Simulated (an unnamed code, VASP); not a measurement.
## Two plane-wave programs on SrTe

INCAR

```
SYSTEM = SrTe
PREC = Accurate
ENCUT = 520
EDIFF = 1E-7
ISMEAR = -1
SIGMA = 0.05
LREAL = .False.
LASPH = .True.
NELM = 60
ALGO = Normal
ISIF = 2
LWAVE = .False.
LCHARG = .True.
GGA = PE
LELF = .True.
LVHAR = .True.
NBANDS = 15
```

Contents of KPOINTS:

```
Automatic mesh
0
Gamma
  7 7 7
  0 0 0
```

The input POSCAR:

```
SrTe
1.0
    4.0879160000      0.0000000000      0.0000000000
    0.0000000000      4.0879160000      0.0000000000
    0.0000000000      0.0000000000      4.0879160000
Te Sr
1 1
Direct
    0.5000000000      0.5000000000      0.5000000000
    0.0000000000      0.0000000000      0.0000000000
```

input.yaml

```yaml
crystal:
  lattice:
    - [4.087916, 0.0, 0.0]
    - [0.0, 4.087916, 0.0]
    - [0.0, 0.0, 4.087916]
  atoms:
    - { symbol: Te, position: [0.5, 0.5, 0.5] }
    - { symbol: Sr, position: [0.0, 0.0, 0.0] }
hamiltonian:
  xc: pbe
  pseudopotentials: { kind: paw }
kpoints:
  mp_grid: { grid: [7, 7, 7] }
scf:
  occupations: { method: fermi_dirac, width: 0.05 }
output:
  forces: true
  stress: true
  eigenvalues: true
```

The cell comes from a database or a generator and needn't be the stable form of this composition.

Alike in both runs: task single point; functional PBE; k mesh 7 × 7 × 7; occupations fermi-dirac, width 0.05 eV; no spin polarisation.

```csv
,VASP,unnamed code
version,VASP 6.6.1,unnamed code
potentials or method,"VASP PAW PBE potentials, release 64 (Te, Sr_sv)",unnamed-code PAW
plane-wave cutoff (eV),520,420
valence electrons in the cell,16,26
```

```tsv
	VASP	unnamed code	unnamed code less VASP
gap on the k mesh at the Fermi level (eV)	0.86	0.88	+0.016
least direct gap on the mesh (eV)	0.86	0.88	+0.016
pressure (GPa)	0.0	-0.1	-0.11
```

The two sets of potentials don't hold the same shells in valence.

Caveats: spin-orbit coupling is left out, which moves the levels of the heavy elements; an odd mesh through Γ misses points on the zone boundary, where band edges often lie (VASP); odd divisions of the mesh miss points on the zone boundary, where band edges often lie, so the gap on the mesh can be too wide (unnamed code).

Run times:

- unnamed code: 0.82 s of wall time on 2 threads of an Arm Neoverse V2, started by `dft run input.yaml --threads 2 --pin off --max-ram 5120MiB --backend cpu --events-out ev --progress --plain --runs-dir out`.

Each time is that of a single run on a host shared with other jobs, which can slow it. A time includes anything else that the run computed. The unnamed code was a development build.
